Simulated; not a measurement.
**Sr2CrO4 (I4/mmm)**

All numbers below come from DFT PBE, scalar-relativistic, plane waves, PAW.

Settings: cutoff 420 eV, Γ-centred mesh 14×14×14 on the computed 7-atom cell, Gaussian smearing of 0.10 eV; collinear spin from starting moments 0 0 1.72 0 0 0 0 μB.

The structure is relaxed at this level of theory with its symmetry kept. Whether it is the stable form of this composition wasn't checked.

```
Sr Cr O
1.0
    -1.90186    1.90186    6.35414
     1.90186   -1.90186    6.35414
     1.90186    1.90186   -6.35414
Sr Cr O
2 1 4
Direct
  0.64569 0.64569 0.00000
  0.35431 0.35431 0.00000
  0.00000 0.00000 0.00000
  0.84318 0.84318 0.00000
  0.15682 0.15682 0.00000
  0.50000 0.00000 0.50000
  0.00000 0.50000 0.50000
```

* Space group: I4/mmm (No. 139)
* Volume per atom: 13.13 Å³
* Formation energy from the elements' standard states (uncorrected): -2.520 eV/atom
* Kohn–Sham band gap: none (metal)
* Density of states at the Fermi level: 2.69 states/eV per cell
* Löwdin character within 0.5 eV of the Fermi level: Cr 3d 60 %, O 2p 34 %
* Bader charges (e): Sr (2 in the cell) 1.55, Cr (1 in the cell) 1.92, O (2 in the cell) -1.33, O (2 in the cell) -1.18
* Total moment: 2.00 μB per cell
* Site moments (μB; atoms counted from 1 over the whole cell): Cr (atom 3) 1.57

The cell holds one magnetic atom, so it can only be ferromagnetic; an antiferromagnetic order may lie lower.

Only this magnetic start was tried.

Run times: 4 timed runs behind this took 2.9 s to 4.2 min of wall time each, on 1 to 2 threads of Arm Neoverse V1 (where recorded). Launch command of the longest: `dft run input.yaml --threads 2 --pin off --max-ram 5120MiB --backend cpu --events-out ev --progress --plain --runs-dir out`. Some hosts were shared with other jobs. The program was a development build.
